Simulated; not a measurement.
# SnTe: the effect of target pressure

Crystal: SnTe.

```
Te Sn
1.0
     0.00000    3.15085    3.15085
     3.15085    0.00000    3.15085
     3.15085    3.15085    0.00000
Te Sn
1 1
Direct
  0.50000 0.50000 0.50000
  0.00000 0.00000 0.00000
```

Alike in all runs:

| Quantity | Value |
| --- | --- |
| Program | unnamed code |
| Task | relaxation of cell and atoms |
| Functional | PBEsol |
| Potentials or basis | all-electron LAPW, scalar-relativistic |
| Basis error allowed | 0.001 eV/atom |
| k mesh | 7 × 7 × 7 |
| Occupations | fermi-dirac, width 0.05 eV |
| Spin | no spin polarisation |

Each run relaxes the cell or the atoms first.

| target pressure | relaxed volume (Å³/atom) |
| --- | --- |
| 0 GPa | 31.03 |
| 5 GPa | 28.43 |
| 10 GPa | 26.69 |
| 20 GPa | 24.24 |
| 30 GPa | ? |

Problem. What does the run with target pressure 30 GPa give?

Solution. Relaxed volume 22.56 Å³/atom.

Worked out: In Murnaghan's law V^(-B') rises as a straight line in P. The other rows fit best with B' = 3.8, V0 = 31.02 Å³/atom and B0 = 49 GPa, which gives 22.61 Å³/atom at 30 GPa, against the run's 22.56.

Caveats: the volume moved by over 15 % (some runs).

Timing: 5 timed runs behind this (PBEsol cell relaxation; inputs of 2 atoms) needed 16 to 28 s of wall time each (median 25 s), on one thread of Arm Neoverse V1. Launch command: `dft run input.yaml --threads 1 --pin off --max-ram 3072MiB --backend cpu --events-out ev --progress --plain --runs-dir out`. The hosts were shared, and the program was a development build.
